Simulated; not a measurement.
## Band structure of TiGe₂

```
Ti Ge
1.0
     0.00000    4.29700    4.43200
     2.51500    0.00000    4.43200
     2.51500    4.29700    0.00000
Ti Ge
2 4
Cartesian
  0.0000 0.0000 0.0000
  1.2575 2.1485 2.2160
  2.5150 4.2970 5.9123
  2.5150 4.2970 2.9517
  3.7725 6.4455 5.1677
  3.7725 6.4455 8.1283
```

Atom numbers follow the list: Ti1, Ti2, Ge3, Ge4, Ge5, Ge6.

Conventional cell: a = 5.030 Å, b = 8.594 Å, c = 8.864 Å, α = 90.00°, β = 90.00°, γ = 90.00°. Ti (atom 1) is surrounded by 10 Ge at 2.60 to 2.95 Å. Ge (atom 3) is surrounded by 5 Ti at 2.60 to 2.95 Å and 5 Ge at 2.60 to 2.96 Å.

The geometry is COD entry 1539268, unchecked; take it as a test cell. It is an old determination, and later ones may differ.

Method: DFT, PBE, all-electron LAPW, scalar-relativistic.

The runs use a Γ-centred 8×8×8 k mesh, Fermi–Dirac smearing of 0.05 eV, basis error target 1 meV/atom, no spin polarisation.

Points in fractions of the reciprocal vectors of this cell: Γ (0, 0, 0), Y (0.5, 0, 0.5), T (1, 0.5, 0.5), Z (0.5, 0.5, 0), Σ0 (0, 0.416, 0.416), U0 (1, 0.584, 0.584). The path joins them by straight lines in the order Γ–Y–T–Z–Γ–Σ0–U0–T–Y; legs that retrace an earlier one aren't tabulated. Energies are in eV from the Fermi level.

Question: Metal or insulator at this level of theory?

Answer: No gap opens: metallic or semimetallic.

Question: Tabulate bands 52 to 59, counted from the lowest band of the run, along the path.

Answer: 
| k (1/Å) | point | band 52 | band 53 | band 54 | band 55 | band 56 | band 57 | band 58 | band 59 |
| --- | --- | --- | --- | --- | --- | --- | --- | --- | --- |
| 0.00 | Γ | -2.24 | -2.10 | -1.76 | -1.75 | -1.57 | -0.91 | 1.69 | 2.29 |
| 0.18 |  | -2.52 | -1.96 | -1.74 | -1.51 | -1.50 | -0.98 | 1.59 | 2.40 |
| 0.37 |  | -1.79 | -1.75 | -1.71 | -1.42 | -1.30 | -1.00 | 1.41 | 2.31 |
| 0.55 |  | -1.96 | -1.71 | -1.70 | -1.03 | -0.84 | -0.08 | 1.36 | 2.36 |
| 0.73 | Y | -2.74 | -1.71 | -1.71 | -0.82 | -0.82 | 1.08 | 1.08 | 2.64 |
| 0.91 |  | -3.01 | -1.45 | -1.45 | -0.73 | -0.73 | 1.01 | 1.01 | 2.19 |
| 1.09 |  | -2.75 | -1.18 | -1.18 | -0.43 | -0.43 | 0.73 | 0.73 | 1.95 |
| 1.26 |  | -1.93 | -1.07 | -1.07 | -0.42 | -0.42 | 0.72 | 0.72 | 1.95 |
| 1.44 | T | -1.35 | -1.11 | -1.11 | -0.74 | -0.74 | 0.93 | 0.93 | 1.99 |
| 1.62 |  | -2.04 | -0.82 | -0.82 | -0.65 | -0.65 | 0.96 | 0.96 | 1.85 |
| 1.81 |  | -2.94 | -0.96 | -0.96 | -0.70 | -0.70 | 1.02 | 1.02 | 1.96 |
| 1.99 |  | -3.01 | -1.40 | -1.40 | -0.92 | -0.92 | 0.98 | 0.98 | 2.35 |
| 2.17 | Z | -2.16 | -2.15 | -2.15 | -0.96 | -0.96 | 0.91 | 0.91 | 2.38 |
| 2.35 |  | -2.29 | -1.97 | -1.59 | -1.09 | -0.97 | -0.43 | 1.41 | 2.13 |
| 2.53 |  | -2.34 | -1.87 | -1.60 | -1.34 | -1.22 | -1.03 | 1.16 | 2.17 |
| 2.70 |  | -2.29 | -1.99 | -1.70 | -1.62 | -1.50 | -0.97 | 1.45 | 2.25 |
| 2.88 | Γ | -2.24 | -2.10 | -1.76 | -1.75 | -1.57 | -0.91 | 1.69 | 2.29 |
| 3.14 |  | -3.20 | -2.16 | -1.64 | -1.23 | -0.83 | -0.61 | 1.61 | 2.06 |
| 3.40 |  | -2.84 | -1.76 | -0.43 | -0.40 | -0.02 | 0.32 | 1.38 | 1.53 |
| 3.66 |  | -2.33 | -1.69 | -0.05 | 0.21 | 0.57 | 0.93 | 0.96 | 1.18 |
| 3.92 | Σ0 | -1.70 | -1.56 | -0.49 | -0.01 | 0.03 | 0.75 | 0.99 | 1.78 |
| 4.25 |  | -1.91 | -1.59 | -0.53 | -0.10 | 0.62 | 0.73 | 1.04 | 1.57 |
| 4.58 |  | -2.41 | -1.69 | -1.08 | -0.07 | 0.28 | 0.69 | 1.31 | 1.59 |
| 4.90 |  | -1.91 | -1.59 | -0.53 | -0.10 | 0.62 | 0.73 | 1.04 | 1.57 |
| 5.23 | U0 | -1.70 | -1.56 | -0.49 | -0.01 | 0.03 | 0.75 | 0.99 | 1.78 |
| 5.29 |  | -1.55 | -1.38 | -0.62 | -0.27 | -0.18 | 0.82 | 0.98 | 1.86 |
| 5.34 |  | -1.40 | -1.20 | -0.75 | -0.61 | -0.36 | 0.87 | 0.97 | 1.91 |
| 5.39 |  | -1.25 | -1.06 | -0.98 | -0.84 | -0.55 | 0.91 | 0.95 | 1.95 |
| 5.44 | T | -1.35 | -1.11 | -1.11 | -0.74 | -0.74 | 0.93 | 0.93 | 1.99 |

The run behind this (6 atoms in its input) took 1.7 min of wall time on 2 threads (processor not recorded). The program was a development build.
